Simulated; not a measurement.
Runs of the program on CaZn2Sb2. The structure is trigonal, space group P-3m1 (No. 164). Conventional cell: a = 4.441 Å, b = 4.441 Å, c = 7.464 Å, α = 90.00°, β = 90.00°, γ = 120.00°. Sb (site symmetry 3m) has 4 Zn at 2.70 to 2.79 Å as nearest neighbours. Around Zn (site symmetry 3m) lie 4 Sb at 2.70 to 2.79 Å. Around Ca (site symmetry -3m) lie 6 Sb at 3.20 Å.

| task | level | cell | target pressure (GPa) | points for each segment of the path | gap on the mesh (eV) | pressure (GPa) | largest force (eV/Å) |
| --- | --- | --- | --- | --- | --- | --- | --- |
| relaxation of cell and atoms | LDA | relaxed to 20 GPa | 20 | - | none | 20.0 | 0.01 |
| relaxation of cell and atoms | LDA | relaxed | - | - | none | 0.0 | 0.01 |
| relaxation of cell and atoms | LDA | relaxed to 5 GPa | 5 | - | none | 5.0 | - |
| relaxation of cell and atoms | LDA | relaxed to 30 GPa | 30 | - | none | 30.0 | 0.01 |
| relaxation of cell and atoms | LDA | relaxed to 2 GPa | 2 | - | none | 2.0 | 0.01 |
| band structure | PBE | as given | - | 14 | none | 1.3 | (a) |
| relaxation of cell and atoms | LDA | relaxed to 10 GPa | 10 | - | none | 10.0 | - |

Alike in all rows: potentials or basis built-in PAW; no spin polarisation; k mesh 5 × 5 × 3; cutoff (eV) 420; smearing fermi-dirac 0.05 eV.

Problem. Estimate the missing entries.

Solution. (a) 0.06.

Caveats: the plane-wave basis is chosen anew once the cell has moved, so the energies of steps on either side of that aren't comparable (some runs); the PAW data sets come from PBE, with cores solved anew for the run's functional, which leaves a small shift of forces and pressure (some runs); spin-orbit coupling is left out, which moves the levels of the heavy elements (some runs).

A k mesh can miss the band edges, and the runs leave out spin-orbit coupling on Sb.

A gap of «none» marks a metal or a gap under the smearing width.

Wall-clock times with 5 atoms in the input: PBE band structure, 12 s; LDA cell relaxation (6 runs), 12 to 20 s each. They ran on 2 threads of Arm Neoverse V2. Launch command: `dft run input.yaml --threads 2 --pin off --max-ram 5632MiB --backend cpu --events-out ev --progress --plain --runs-dir out`. This isn't a like-for-like benchmark. The hosts were shared, so the times are rough. The program was a development build.
